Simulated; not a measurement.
# Run on CrBr2 (C2/m) — field of 300 T on the spins

Theory: DFT, PBEsol, PAW with the program's default frozen-core files, scalar-relativistic.

Command: `dft run input.yaml --threads 2 --pin off --max-ram 6144MiB --backend cpu --events-out ev --progress --plain --runs-dir out`

```yaml
crystal:
  lattice:
    - [3.744669, -1.831055, 0.0]
    - [3.744669, 1.831055, 0.0]
    - [-0.726847, 0.0, 6.465946]
  atoms:
    - { symbol: Cr, position: [0.0, 0.0, 0.0], spin: 3.5 }
    - { symbol: Br, position: [0.645774, 0.645774, 0.233228] }
    - { symbol: Br, position: [0.354226, 0.354226, 0.766772] }
magnetization:
  spin_polarized: true
  magnetic_field: 300
kpoints:
  mp_grid: { grid: [10, 10, 5] }
scf:
  occupations: { method: fermi_dirac, width: 0.03 }
  convergence: { dr2_threshold: 1.0e-10 }
  lower_state_search: "off"
hamiltonian:
  xc: pbesol
  pseudopotentials: { kind: paw }
output:
  forces: true
  stress: true
  eigenvalues: true
```

The program prints:

```
Engine: dft
Pseudopotentials: kind: paw
Pseudopotential: Cr, paw, valence charge 14, recommended cutoff 420 eV (normal), Cr.paw
Pseudopotential: Br, paw, valence charge 7, recommended cutoff 420 eV (normal), Br.paw
Functional definition: PBEsol
  exchange = pbesol_x
  correlation = pbesol_c
Crystal: 3 atoms, lattice volume = 88.670 Å³
Basis set: ecut = 420 eV, 1723 PW (Γ), exchange–correlation on 60×60×90 points (8 copies of the dense FFT grid, shifted against one another)
Bands: 20, of which v1, the nominal top of the filled ones, is band 14 counted from 1 (13 counted from 0)
Symmetry: 4 space group operations
Space group: C2/m (ITA 12), of the structure as read, at distance tolerance 4.5e-5 Å
Magnetic group: BNS 12.58 (UNI 65), of the structure as read, at distance tolerance 4.5e-5 Å
k-points: 141 of 500
Non-local potential: Cr, projectors of the file, l = 0: 3, l = 1: 2, l = 2: 3, l = 3: 1
Non-local potential: Br, projectors of the file, l = 0: 2, l = 1: 2, l = 2: 2
PAW form: soft (Blöchl's): semilocal exchange-correlation on the pseudo side does not see the compensation charge
PAW frozen core: Cr, regenerated for the run's functional, and the local potential with it (the file was generated under x = pbe(κ = 0.804, μ = 0.2195149727645171), c = pbe(β = 0.06672455060314922))
PAW frozen core: Br, regenerated for the run's functional, and the local potential with it (the file was generated under x = pbe(κ = 0.804, μ = 0.2195149727645171), c = pbe(β = 0.06672455060314922))
PAW one-centre angular grid: Cr, 590 points (default); XC on 64 Gauss nodes
PAW one-centre angular grid: Br, 110 points (default); XC on 64 Gauss nodes
Initial density: superposition of atomic densities (chi_scale 0.1, normalization cell, long waves kept (reshape's long-wave potential 0.18 eV rms))
Starting moments: Σ|m| = 3.5 μB on 1 of 3 sites
Magnetic field: 300 T along the axis of the moments, on the spin alone (17.3651 meV per μB along it)
Initial wavefunctions: pseudopotential atomic-orbital guess
Functional: x = pbesol(κ = 0.804, μ = 0.12345679012345678), c = pbesol(β = 0.046)
SCF iter   1: F=—  HF=-8825.324243 eV  |F-HF|=—  |Δ(HF+E_count)|=         —  Δρ=7.37e-2 (↑7.37e-2 ↓2.10e-2)  dr2=1.24e1  dr2_m=9.56e-1  M=4.000 μB ∫|m|=4.235 μB  β_m=0.30  ethr=3.10e-3  ⟨swp⟩=6.3  Hψ=28035  notcnv=0
preconditioner: auto → Resta (q_TF=auto, 2.251 Å⁻¹)  ε∞=5.3  [insulator: Δε(μ)=0.291 eV  Ē_g=8.456 eV  σ=0.030 eV  W_gap=0.98  n_scr=22 (ndim 8)  ℏωp=17.6 eV  f_vac=0.077  D(μ)=0.01/eV (n_scr^D=0)  ε∞_Penn≈5.3]
[...]
SCF iter  11: F=—  HF=-8823.766883 eV  |F-HF|=—  |Δ(HF+E_count)|=   4.77e-8  Δρ=1.30e-6 (↑1.30e-6 ↓7.09e-7)  dr2=4.17e-9  dr2_m=1.12e-10  M=4.000 μB ∫|m|=4.215 μB  β_m=1.00  ethr=2.35e-10  ⟨swp⟩=2.0  Hψ=7484  notcnv=0  defer=178
SCF iter  12: F=—  HF=-8823.766883 eV  |F-HF|=—  |Δ(HF+E_count)|=   4.15e-9  Δρ=5.56e-7 (↑5.56e-7 ↓2.25e-7)  dr2=5.66e-10  dr2_m=2.82e-11  M=4.000 μB ∫|m|=4.215 μB  β_m=1.00  ethr=1.49e-11  ⟨swp⟩=2.2  Hψ=8661  notcnv=0  defer=178
SCF iter  13: F=-8823.766883 eV  HF=-8823.766883 eV  |F-HF|=2.91e-11  |Δ(HF+E_count)|=  1.02e-10  Δρ=5.74e-8 (↑5.46e-8 ↓5.74e-8)  dr2=1.69e-11  dr2_m=8.16e-14  M=4.000 μB ∫|m|=4.215 μB  ethr=1.00e-12  ⟨swp⟩=8.0  Hψ=21498  notcnv=0
SCF 1 converged in 13 iterations: F = -8823.766883 eV  dr2 = 1.69e-11
  greatest PAW one-centre occupation: 1.000 electrons in one spin orbital (limit 2), on the Cr atom at site 0 (counted from 0), in its partial waves of l = 0
SCF converged after 13 iterations
Magnetization: 4.0000 μB (16.0000 up, 12.0000 down)
Absolute magnetization: 4.2112 μB (∫|ρ↑−ρ↓|, with the PAW one-centre terms)
Spin contamination: 0.0388 ħ² per cell (⟨S²⟩ above its minimum at these occupations)
Per-site moments (μB) at R_I (Å): [(3.5010368569177843, 1.0498472339457958), (-0.020708202179983076, 1.049847233945796), (-0.020708202179982836, 1.0498472339457958)]
Free energy (F): -8823.766883 eV
Harris-Foulkes:  -8823.766883 eV  (|F-HF|=2.91e-11)
Internal energy: -8823.766872 eV  (E = F + TS)
E sigma→0 (E₀):  -8823.766877 eV
Entropy (-TS):   -0.000012 eV (-0.004 meV/atom)
Fermi energy:    4.791359 eV
--- Per-component energies (eV) ---
  E_band       = -375.307509
  E_kinetic    = 606.251323
  E_local      = -3158.275597  (includes V_loc(G=0)·N_el)
  E_nonlocal   = 228.523505
  E_hartree    = 1299.009938
  E_xc         = -657.803440
  E_vxc        = -380.108031  (∫ρ·V_xc dr)
  E_paw        = -5578.411706  (= ΣΔE_a)
  E_vpaw       = -269.649526  (= ΣTr[D̂ρ^β])
  E_aug_tail   = 0.000341  (compensation charges beyond the density's cutoff)
  E_zeeman     = -0.069461  (= −μ_B·B·M)
  E_ewald      = -1563.336315
  E_core_change = 0.344540  (= ΣΔE_core)
  E_smearing   = -0.000012  (= −TS)
  E_closure    = 0.000000  (closes the sum)
  Σ components = -8823.766883   (vs F -8823.766883, Δ=0.00e0)
--- Forces (eV/Å), atoms counted from 1 ---
  atom   1  Cr     0.00000000     0.00000000     0.00000000
  atom   2  Br    -0.11509376     0.00000000    -0.37883773
  atom   3  Br     0.11509376     0.00000000     0.37883773
  max |Σ_I F_I| component: 5.55e-17 eV/Å
--- Stress (GPa, compression-positive) ---
       -1.848847       0.000000      -0.642418
        0.000000      -3.140291       0.000000
       -0.642418       0.000000      -2.103530
  P = ⅓ Tr σ = -2.3642 GPa (-23.642 kbar)
--- Band table (eV; the first three rows and the last of 282) ---
  k-point 0 ↑: bands = ["-67.8008", "-39.4151", "-39.4130", "-39.0735", "-11.3216", "-10.7313", "-0.9572", "0.6838", "0.8552", "2.1641", "2.1652", "2.2488", "3.0540", "3.5031", "3.6188", "4.4417", "5.5320", "7.0252", "8.1915", "10.9274"]
  k-point 1 ↑: bands = ["-67.8008", "-39.4151", "-39.4130", "-39.0735", "-11.2956", "-10.7640", "-0.8128", "0.6927", "0.8650", "1.9021", "2.1428", "2.1472", "3.0825", "3.5027", "3.6227", "4.4702", "5.5596", "7.4034", "8.2400", "10.8671"]
  k-point 2 ↑: bands = ["-67.8008", "-39.4151", "-39.4130", "-39.0735", "-11.2455", "-10.8249", "-0.5102", "0.7075", "0.8853", "1.3432", "2.1083", "2.1109", "3.1024", "3.5020", "3.6271", "4.5077", "5.6041", "8.0925", "8.3322", "10.6313"]
  k-point 140 ↓: bands = ["-64.0824", "-35.9547", "-35.9492", "-34.9634", "-10.9318", "-10.7054", "-0.6533", "-0.0024", "1.2679", "1.4513", "1.8475", "1.8568", "5.9981", "7.1647", "7.4222", "7.4741", "7.8217", "9.1663", "9.5667", "11.2896"]
```

Site moments (μB): Cr1 3.50, Br2 -0.02, Br3 -0.02. Cell moment 4.00 μB.

The magnetic group in the log treats spin as a scalar label, without spin–orbit coupling.

The PAW files were made with PBE; the program remakes their cores once for the run's functional and then keeps them frozen. The runs typed with the search for lower states off end where their start leads. The magnetic state is the one that this cell and start allow. It needn't be the compound's measured order, which may need a larger cell or be absent.

It took 15 s on 2 threads of Arm Neoverse V2, with other jobs on the host, peak memory 0.61 GiB.
